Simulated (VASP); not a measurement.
# CdAs₂ (database structure): one PBE single-point calculation in two programs

```
Cd As
1.0
    -4.02523    4.02523    2.35432
     4.02523   -4.02523    2.35432
     4.02523    4.02523   -2.35432
Cd As
2 4
Cartesian
  0.0000 4.0252 1.1772
  0.0000 0.0000 0.0000
  3.5255 2.0126 0.5886
  2.0126 3.5255 -0.5886
  0.4997 2.0126 2.9429
  2.0126 0.4997 1.7657
```

Datasets and cutoffs are each program's own. VASP's cell holds 44 valence electrons and the unnamed code's 100. The unnamed code's stress includes a Pulay correction; VASP's doesn't.

Cutoffs: 520 eV in VASP, 420 eV in the unnamed code. k meshes: 6×6×6 and 6×6×6.

```json
{"": "gap between bands v and c", "VASP": "0.23 eV", "unnamed code": "0.23 eV"}
{"": "least direct gap", "VASP": "0.89 eV", "unnamed code": "0.89 eV"}
{"": "pressure", "VASP": "2.1 GPa", "unnamed code": "1.8 GPa"}
{"": "largest force", "VASP": "0.28 eV/Å", "unnamed code": "0.24 eV/Å"}
```

Band v is the last that the valence electrons fill when counted band by band, and c is the next. Levels in eV from the top of v, the unnamed code:

| point | v−1 | v | c | c+1 |
| --- | --- | --- | --- | --- |
| Γ | -0.86 | -0.86 | 0.27 | 2.96 |
| X | -1.25 | -0.64 | 1.53 | 2.06 |
| M | -0.44 | 0.00 | 0.89 | 1.65 |
| Z | -0.80 | -0.76 | 0.25 | 2.28 |
| Z_0 | -0.80 | -0.76 | 0.25 | 2.28 |
| P | -0.61 | -0.61 | 2.30 | 2.30 |
| N | -1.16 | -0.75 | 2.02 | 2.53 |

VASP:

```tsv
point	v−1	v	c	c+1
Γ	-0.86	-0.86	0.28	2.96
X	-1.25	-0.64	1.53	2.06
M	-0.44	0.00	0.89	1.65
Z	-0.80	-0.76	0.25	2.29
Z_0	-0.80	-0.76	0.25	2.29
P	-0.61	-0.61	2.29	2.29
N	-1.16	-0.76	2.03	2.53
```

Forces (eV/Å), VASP:

| atom | Fx | Fy | Fz |
| --- | --- | --- | --- |
| Cd | 0.000 | 0.000 | 0.000 |
| Cd | 0.000 | 0.000 | 0.000 |
| As | 0.281 | 0.000 | 0.000 |
| As | 0.000 | 0.281 | 0.000 |
| As | -0.281 | 0.000 | 0.000 |
| As | 0.000 | -0.281 | 0.000 |

unnamed code:

```json
{"atom": "Cd", "Fx": "0.000", "Fy": "0.000", "Fz": "0.000"}
{"atom": "Cd", "Fx": "0.000", "Fy": "0.000", "Fz": "0.000"}
{"atom": "As", "Fx": "0.237", "Fy": "0.000", "Fz": "0.000"}
{"atom": "As", "Fx": "0.000", "Fy": "0.237", "Fz": "0.000"}
{"atom": "As", "Fx": "-0.237", "Fy": "0.000", "Fz": "0.000"}
{"atom": "As", "Fx": "0.000", "Fy": "-0.237", "Fz": "0.000"}
```

Timing: the PBE single point behind this (6 atoms in its input) took 3.1 min on one MPI rank of Intel Xeon Platinum 8488C. Launch command: `mpirun -np 1 vasp_std`. The host was shared with other jobs.
